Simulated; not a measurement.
Runs of the program on BiBrO. Symmetry: P4/nmm, No. 129, tetragonal system. Conventional cell: a = 3.916 Å, b = 3.916 Å, c = 8.077 Å, α = 90.00°, β = 90.00°, γ = 90.00°. Around Bi (site symmetry 4mm) lie 4 O at 2.32 Å. Around Br (site symmetry 4mm) lie 4 Bi at 3.18 Å and 4 O at 3.42 Å. O (site symmetry -4m2) has 4 Bi at 2.32 Å as nearest neighbours.

```csv
level,gap on the mesh (eV),pressure (GPa),relaxed volume (Å³/atom)
revPBE+D3(BJ),(b),0.0,20.58
BLYP+D4,2.23,0.0,(a)
RPBE+D3(BJ),(c),0.0,17.23
BLYP+D3(BJ),2.23,0.0,20.92
revPBE+D4,2.21,0.0,20.67
RPBE+D4,2.21,0.0,20.54
```

Alike in all rows: task relaxation of cell and atoms; potentials or basis built-in PAW; no spin polarisation; cell relaxed; k mesh 7 × 7 × 4; cutoff (eV) 420; smearing fermi-dirac 0.05 eV.

Q: Estimate the missing entries.

A: (a) 21.21; (b) 2.22; (c) 2.29.

Caveats: odd divisions of the mesh miss points on the zone boundary, where band edges often lie, so the gap on the mesh can be too wide; the plane-wave basis is chosen anew once the cell has moved, so the energies of steps on either side of that aren't comparable; spin-orbit coupling is left out, which as a rule narrows the gap of such compounds by several tenths of an eV; the PAW data sets come from PBE, with cores solved anew for the run's functional, which leaves a small shift of forces and pressure; the volume moved by over 15 % (some runs); the volume moved by -17 % from the deposited cell, more than functionals usually miss (some runs).

A k mesh can miss the band edges, and the runs leave out spin-orbit coupling on Bi, Br.

Runs at the PBE level aren't shown here.

Wall-clock times with 6 atoms in the input: RPBE+D4 cell relaxation, 19 s; revPBE+D3(BJ) cell relaxation, 20 s; revPBE+D4 cell relaxation, 22 s; BLYP+D3(BJ) cell relaxation, 24 s; RPBE+D3(BJ) cell relaxation, 26 s; BLYP+D4 cell relaxation, 28 s. They ran on 2 threads of Intel Xeon 6975P-C (Granite Rapids). Each time covers all that its run computed. The hosts were shared with other jobs. The program was a development build.
